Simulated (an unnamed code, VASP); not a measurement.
# Si62As (As-vacancy pair (E centre) in Si) in two plane-wave programs

Aim: how closely do two programs agree when they are given the same cell, functional and k mesh? Of the first pair: The structure shown is the start of the unnamed-code relaxation below; VASP solves that cell, so the two are compared at the walk's first step.

Program: the unnamed code. Level of theory: plane waves, with VASP 6.6.1 beside it; r2SCAN. Results are calculated unless marked as measured.

## 1. Starting point

The cell holds 63 atoms: 62 Si and 1 As. Cell: a = 10.888 Å, b = 10.888 Å, c = 10.888 Å, α = 90.0°, β = 90.0°, γ = 90.0°. It derives from Si (Si (Fd-3m)). Nearest the centre at fractional (0.312, 0.312, 0.312): As63 at 1.22 Å, Si4 at 2.87 Å, Si25 at 2.91 Å, Si5 at 2.93 Å, Si6 at 3.02 Å, Si40 at 3.05 Å, Si47 at 3.07 Å, Si36 at 3.94 Å. The cell carries charge −1.

## 2. The unnamed code: relaxation, r2SCAN

The unnamed code runs on its default PAW (the set named soft_2) files.

The two programs are compared at the cell with which this relaxation starts, whose forces are those of its first step.

Input file input.yaml:

```yaml
relax:
  f_tol: 0.02
  max_steps: 80
  random_displacement: { amplitude: 0.12, seed: 509 }
crystal:
  lattice:
    - [10.88847935, 0.0, 0.0]
    - [0.0, 10.88847935, 0.0]
    - [0.0, 0.0, 10.88847935]
  atoms:
    - { symbol: Si, position: [0.0, 0.0, 0.25] }
    - { symbol: Si, position: [0.0, 0.25, 0.0] }
    - { symbol: Si, position: [0.25, 0.0, 0.0] }
    - { symbol: As, position: [0.25, 0.25, 0.25] }
    - { symbol: Si, position: [0.125, 0.125, 0.375] }
    - { symbol: Si, position: [0.125, 0.375, 0.125] }
    - { symbol: Si, position: [0.375, 0.125, 0.125] }
    - { symbol: Si, position: [0.0, 0.0, 0.75] }
    - { symbol: Si, position: [0.0, 0.25, 0.5] }
    - { symbol: Si, position: [0.25, 0.0, 0.5] }
    - { symbol: Si, position: [0.25, 0.25, 0.75] }
    - { symbol: Si, position: [0.125, 0.125, 0.875] }
    - { symbol: Si, position: [0.125, 0.375, 0.625] }
    - { symbol: Si, position: [0.375, 0.125, 0.625] }
    - { symbol: Si, position: [0.375, 0.375, 0.875] }
    - { symbol: Si, position: [0.0, 0.5, 0.25] }
    - { symbol: Si, position: [0.0, 0.75, 0.0] }
    - { symbol: Si, position: [0.25, 0.5, 0.0] }
    - { symbol: Si, position: [0.25, 0.75, 0.25] }
    - { symbol: Si, position: [0.125, 0.625, 0.375] }
    - { symbol: Si, position: [0.125, 0.875, 0.125] }
    - { symbol: Si, position: [0.375, 0.625, 0.125] }
    - { symbol: Si, position: [0.375, 0.875, 0.375] }
    - { symbol: Si, position: [0.0, 0.5, 0.75] }
    - { symbol: Si, position: [0.0, 0.75, 0.5] }
    - { symbol: Si, position: [0.25, 0.5, 0.5] }
    - { symbol: Si, position: [0.25, 0.75, 0.75] }
    - { symbol: Si, position: [0.125, 0.625, 0.875] }
    - { symbol: Si, position: [0.125, 0.875, 0.625] }
    - { symbol: Si, position: [0.375, 0.625, 0.625] }
    - { symbol: Si, position: [0.375, 0.875, 0.875] }
    - { symbol: Si, position: [0.5, 0.0, 0.25] }
    - { symbol: Si, position: [0.5, 0.25, 0.0] }
    - { symbol: Si, position: [0.75, 0.0, 0.0] }
    - { symbol: Si, position: [0.75, 0.25, 0.25] }
    - { symbol: Si, position: [0.625, 0.125, 0.375] }
    - { symbol: Si, position: [0.625, 0.375, 0.125] }
    - { symbol: Si, position: [0.875, 0.125, 0.125] }
    - { symbol: Si, position: [0.875, 0.375, 0.375] }
    - { symbol: Si, position: [0.5, 0.0, 0.75] }
    - { symbol: Si, position: [0.5, 0.25, 0.5] }
    - { symbol: Si, position: [0.75, 0.0, 0.5] }
    - { symbol: Si, position: [0.75, 0.25, 0.75] }
    - { symbol: Si, position: [0.625, 0.125, 0.875] }
    - { symbol: Si, position: [0.625, 0.375, 0.625] }
    - { symbol: Si, position: [0.875, 0.125, 0.625] }
    - { symbol: Si, position: [0.875, 0.375, 0.875] }
    - { symbol: Si, position: [0.5, 0.5, 0.25] }
    - { symbol: Si, position: [0.5, 0.75, 0.0] }
    - { symbol: Si, position: [0.75, 0.5, 0.0] }
    - { symbol: Si, position: [0.75, 0.75, 0.25] }
    - { symbol: Si, position: [0.625, 0.625, 0.375] }
    - { symbol: Si, position: [0.625, 0.875, 0.125] }
    - { symbol: Si, position: [0.875, 0.625, 0.125] }
    - { symbol: Si, position: [0.875, 0.875, 0.375] }
    - { symbol: Si, position: [0.5, 0.5, 0.75] }
    - { symbol: Si, position: [0.5, 0.75, 0.5] }
    - { symbol: Si, position: [0.75, 0.5, 0.5] }
    - { symbol: Si, position: [0.75, 0.75, 0.75] }
    - { symbol: Si, position: [0.625, 0.625, 0.875] }
    - { symbol: Si, position: [0.625, 0.875, 0.625] }
    - { symbol: Si, position: [0.875, 0.625, 0.625] }
    - { symbol: Si, position: [0.875, 0.875, 0.875] }
  host:
    repeats: [2, 2, 2]
    atoms:
      - { symbol: Si, position: [0.0, 0.0, 0.5] }
      - { symbol: Si, position: [0.0, 0.5, 0.0] }
      # ... 6 more atoms of the perfect host
total_charge: -1
basis:
  ecutwfc: 500
  xc_grid: 2
hamiltonian:
  xc: r2scan
kpoints:
  mp_grid: { grid: [1, 1, 1], shift: [0.25, 0.25, 0.25] }
scf:
  occupations: { method: fermi_dirac, width: 0.01 }
  max_iter: 120
output:
  forces: true
  charged_corrections:
    epsilon: 13.32
    static_epsilon: 13.32
    defect_position: [0.3125, 0.3125, 0.3125]
checkpoint:
  write: "../relax1.run"
  compress: false
  write_wavefunctions: true
  write_every: 100000
```

Launch:

```console
$ dft run input.yaml --threads 4 --pin off --max-ram 7536MiB --backend cpu --events-out ev --progress --plain --runs-dir out
```

Numbers of over 12 decimals in the logs are rounded to 6 here.

Log:

```text
Engine: dft, aarch64-unknown-linux-gnu
Pseudopotentials: kind: paw
Pseudopotential: Si, paw, valence charge 4, recommended cutoff 500 eV (meta_gga), Si.paw
Pseudopotential: As, paw, valence charge 15, recommended cutoff 500 eV (meta_gga), As.paw
Functional definition: r2SCAN
  parameter k0 = 0.174
  parameter k1 = 0.065
  parameter a1 = 4.9479
  exchange = r2scan_x(k0 = k0, k1 = k1, a1 = a1)
  correlation = r2scan_c
Crystal: 63 atoms, lattice volume = 1290.927 Å³
Basis set: ecut = 500 eV, 32795 PW (Γ), exchange–correlation on 160×160×160 points (8 copies of the dense FFT grid, shifted against one another)
Bands: 195, of which v1, the nominal top of the filled ones, is band 132 counted from 1 (131 counted from 0)
Symmetry: 1 space group operations
k-points: 1
Non-local potential: Si, projectors of the file, l = 0: 2, l = 1: 2, l = 2: 2
Non-local potential: As, projectors of the file, l = 0: 2, l = 1: 2, l = 2: 3, l = 3: 1
PAW form: soft (Blöchl's): semilocal exchange-correlation on the pseudo side does not see the compensation charge
PAW frozen core: Si, regenerated for the run's functional (the file was generated under x = pbe(κ = 0.804, μ = 0.219515), c = pbe(β = 0.066725))
PAW frozen core: As, regenerated for the run's functional (the file was generated under x = pbe(κ = 0.804, μ = 0.219515), c = pbe(β = 0.066725))
PAW one-centre angular grid: Si, 302 points (default); XC on 160 Gauss nodes
PAW one-centre angular grid: As, 590 points (default); XC on 160 Gauss nodes
Initial density: superposition of atomic densities (neutral atoms scaled as one to the charged cell's electrons: chi_scale 0, normalization atom), corrected by the library's trained network
Initial wavefunctions: pseudopotential atomic-orbital guess
Functional: x = r2scan, c = r2scan; τ floored in thin density (d = 2e-4 eV/Å³)
SCF iter   1: F=—  HF=-44470.119294 eV  |F-HF|=—  |Δ(HF+E_count)|=         —  Δρ=5.37e-3  dr2=9.31e-1  dr2_τ=3.94e-1  ethr=1.77e-3  ⟨swp⟩=6.0  Hψ=898  notcnv=0  defer=44
preconditioner: auto → Resta (q_TF=auto, 2.094 Å⁻¹)  ε∞=5.0  [insulator: Δε(μ)=0.070 eV  Ē_g=8.259 eV  σ=0.010 eV  W_gap=0.94  n_scr=202 (ndim 8)  ℏωp=16.5 eV  f_vac=0.000  D(μ)=11.65/eV (n_scr^D=32)  ε∞_Penn≈5.0]
SCF iter   2: F=—  HF=-44470.601025 eV  |F-HF|=—  |Δ(HF+E_count)|=   4.82e-1  Δρ=5.82e-3  dr2=1.75e0  dr2_τ=5.96e-3  ethr=3.53e-4  ⟨swp⟩=3.0  Hψ=336  notcnv=0  defer=56
SCF iter   3: F=—  HF=-44470.535424 eV  |F-HF|=—  |Δ(HF+E_count)|=   6.56e-2  Δρ=3.64e-3  dr2=5.53e-1  dr2_τ=1.96e-3  ethr=3.53e-4  ⟨swp⟩=2.0  Hψ=143  notcnv=0  defer=56
SCF iter   4: F=—  HF=-44470.516303 eV  |F-HF|=—  |Δ(HF+E_count)|=   1.91e-2  Δρ=2.37e-3  dr2=2.62e-1  dr2_τ=6.83e-4  ethr=2.09e-4  ⟨swp⟩=1.0  Hψ=139  notcnv=0  defer=56
SCF iter   5: F=—  HF=-44470.500609 eV  |F-HF|=—  |Δ(HF+E_count)|=   1.57e-2  Δρ=7.62e-4  dr2=1.79e-2  dr2_τ=1.07e-4  ethr=9.91e-5  ⟨swp⟩=2.0  Hψ=140  notcnv=0  defer=56
SCF iter   6: F=—  HF=-44470.500391 eV  |F-HF|=—  |Δ(HF+E_count)|=   2.17e-4  Δρ=3.89e-4  dr2=6.33e-3  dr2_τ=1.84e-5  ethr=6.77e-6  ⟨swp⟩=2.0  Hψ=150  notcnv=0  defer=56
SCF iter   7: F=—  HF=-44470.500465 eV  |F-HF|=—  |Δ(HF+E_count)|=   7.34e-5  Δρ=2.91e-4  dr2=4.85e-3  dr2_τ=1.49e-5  ethr=2.40e-6  ⟨swp⟩=2.0  Hψ=196  notcnv=0  defer=56
SCF iter   8: F=—  HF=-44470.500437 eV  |F-HF|=—  |Δ(HF+E_count)|=   2.81e-5  Δρ=2.00e-4  dr2=2.34e-3  dr2_τ=1.05e-6  ethr=1.84e-6  ⟨swp⟩=1.0  Hψ=139  notcnv=0  defer=56
SCF iter   9: F=—  HF=-44470.500383 eV  |F-HF|=—  |Δ(HF+E_count)|=   5.37e-5  Δρ=5.81e-5  dr2=1.95e-4  dr2_τ=1.19e-7  ethr=8.86e-7  ⟨swp⟩=1.0  Hψ=139  notcnv=0  defer=56
SCF iter  10: F=-44470.500378 eV  HF=-44470.500379 eV  |F-HF|=5.20e-7  |Δ(HF+E_count)|=   3.97e-6  Δρ=5.92e-6  dr2=1.04e-6  dr2_τ=1.04e-8  ethr=3.79e-9  ⟨swp⟩=3.0  Hψ=599  notcnv=0
SCF 1 converged in 10 iterations: F = -44470.500378 eV  dr2 = 1.04e-6
  greatest PAW one-centre occupation: 0.999 electrons in one spin orbital (limit 2), on the As atom at site 3 (counted from 0), in its partial waves of l = 2
relax step   1: F+E_penalty+E_count = -44470.50037843 eV  Δ(F+E_penalty+E_count) = +0.000e0 eV  max|allowed force component| = 2.967e0 eV/Å  Δτ_max = 0.0000 Å  (10 SCF iters, dr2 threshold 1.00e-5 eV, accepted)
Initial density: handed on by an earlier stage of this run
Initial wavefunctions: those handed on with the density
iter 1 solved again at ethr=3.41e-4 eV; its pass at ethr=3.10e-3 eV (dr2=9.02e-1 eV) is discarded
SCF iter   1: F=—  HF=-44476.209959 eV  |F-HF|=—  |Δ(HF+E_count)|=         —  Δρ=7.54e-3  dr2=9.12e-1  dr2_τ=1.23e-1  ethr=3.41e-4  ⟨swp⟩=2.0  Hψ=922  notcnv=0  defer=56
preconditioner: auto → Kerker (q_TF=auto, 2.094 Å⁻¹)  [metal: Δε(μ)=0.015 eV  Ē_g=8.277 eV  σ=0.010 eV  W_gap=0.36  n_scr=202 (ndim 8)  ℏωp=16.5 eV  f_vac=0.000  D(μ)=86.81/eV (n_scr^D=924)]
[...]
atom  46  Si    -0.00038059    -0.00134616     0.00381803
  atom  47  Si    -0.00126224     0.00244163     0.00096918
  atom  48  Si     0.00552742    -0.00317179    -0.00479787
  atom  49  Si     0.00571142     0.00310729    -0.00206119
  atom  50  Si     0.00196750    -0.00198709    -0.00160977
  atom  51  Si     0.00139670     0.00132688     0.00146225
  atom  52  Si     0.00034163     0.00112671    -0.00071157
  atom  53  Si     0.00300822     0.00029360    -0.00248187
  atom  54  Si    -0.00097432     0.00352378    -0.00172026
  atom  55  Si    -0.00194432     0.00207237    -0.00385315
  atom  56  Si     0.00141605     0.00248036    -0.00068422
  atom  57  Si     0.00028482    -0.00109097     0.00098826
  atom  58  Si    -0.00009224     0.00000651     0.00031766
  atom  59  Si    -0.00009180     0.00273485     0.00067555
  atom  60  Si     0.00177051     0.00205937     0.00050017
  atom  61  Si     0.00120905     0.00051167     0.00219270
  atom  62  Si     0.00119489     0.00281579     0.00298804
  atom  63  Si    -0.00000975    -0.00086193     0.00081875
  max |Σ_I F_I| component: 2.31e-3 eV/Å
--- Charged-cell corrections in eV (Makov–Payne, q = -1.000 e, ε = 13.320) ---
  F (periodic)     = -44477.330200  (uncorrected; the corrections below are reported, never added to it)
  E_corr1          = +0.140849  (monopole, q²α_M/2εL)
  F Makov-Payne    = -44477.189351  (F + E_corr1; no measured alignment; for a localised charge, not one spread in a band: unchecked)
  no potential alignment in this run, which stands beside a crystal: run the host's input off dft write-host-input, and read the two finished runs by dft place-levels (neither reads a slab, a wire or a sheet, whose cell leaves a vacuum)
--- Band table (eV) ---
  k-point 0: bands = [... 128 lower, 5.2496, 5.5352, 5.5478, 6.4482, 6.7939, 7.0779, 7.1654, 7.1791, ... 59 higher]
--- Relaxed structure (11 steps of the walk, 11 accepted, 0 SCFs on fresh bases) ---
  F+E_penalty+E_count = -44477.33020042 eV   max|allowed force component| = 1.181e-2 eV/Å
  atoms:
    - { symbol: Si, position: [0.000941606, -0.00296986, 0.250373] }
    - { symbol: Si, position: [0.00103257, 0.248096, -0.000605174] }
    - { symbol: Si, position: [0.248618, -0.00128074, 0.000986597] }
    - { symbol: As, position: [0.262636, 0.264315, 0.266734] }
    - { symbol: Si, position: [0.124687, 0.126248, 0.372922] }
    - { symbol: Si, position: [0.124776, 0.370557, 0.128669] }
    - { symbol: Si, position: [0.369744, 0.124634, 0.126998] }
    - { symbol: Si, position: [-0.0010337, -5.3749503086876055e-5, 0.750501] }
    - { symbol: Si, position: [0.00149963, 0.250825, 0.501923] }
    - { symbol: Si, position: [0.250975, 0.00307023, 0.498889] }
    - { symbol: Si, position: [0.249581, 0.252979, 0.746381] }
    - { symbol: Si, position: [0.126830, 0.124926, 0.872853] }
    - { symbol: Si, position: [0.124294, 0.381439, 0.624929] }
    - { symbol: Si, position: [0.376763, 0.141130, 0.610120] }
    - { symbol: Si, position: [0.375102, 0.374124, 0.876124] }
    - { symbol: Si, position: [0.0014724, 0.499585, 0.253155] }
    - { symbol: Si, position: [-0.00110442, 0.748101, 0.00228918] }
    - { symbol: Si, position: [0.250946, 0.496558, 0.00542017] }
    - { symbol: Si, position: [0.249405, 0.744173, 0.255247] }
    - { symbol: Si, position: [0.123911, 0.622997, 0.383765] }
    - { symbol: Si, position: [0.126769, 0.870600, 0.127121] }
    - { symbol: Si, position: [0.376620, 0.607783, 0.143595] }
    - { symbol: Si, position: [0.375079, 0.873736, 0.376479] }
    - { symbol: Si, position: [-0.0014469, 0.499546, 0.754651] }
    - { symbol: Si, position: [-0.00163632, 0.752491, 0.501985] }
[...]
- { symbol: Si, position: [0.496699, 0.500351, 0.748445] }
    - { symbol: Si, position: [0.496734, 0.746198, 0.502830] }
    - { symbol: Si, position: [0.754015, 0.501861, 0.504253] }
    - { symbol: Si, position: [0.746350, 0.750324, 0.752823] }
    - { symbol: Si, position: [0.621226, 0.623175, 0.877332] }
    - { symbol: Si, position: [0.621353, 0.874939, 0.625658] }
    - { symbol: Si, position: [0.876103, 0.627739, 0.630122] }
    - { symbol: Si, position: [0.874318, 0.874032, 0.876389] }
```

The job ended after 2.9 min (4 threads of Arm Neoverse V2, shared host; peak memory 2.2 GiB).

In the SCF lines HF is the Harris–Foulkes energy and dr2 the Hartree energy of the density residual, in eV; the loop may stop once dr2 is under the threshold and the program's other checks hold. Hψ counts applications of the Hamiltonian.

[end of part 1 of 2]

[Lines on the potential files, build, host, timing and source positions are cut from VASP's logs without a mark.]

[Logs are printed without paths, hosts, clocks, repeated set-up lines and the standing remarks that a program may print on its own settings, such as how far it seeks lower states.]

[Hosts, paths, dates, database ids (printed as entryN), source tags and the programs' standing remarks are cut or masked in the printed files.]

[VASP runs that did not converge can be left out without a line of their own.]
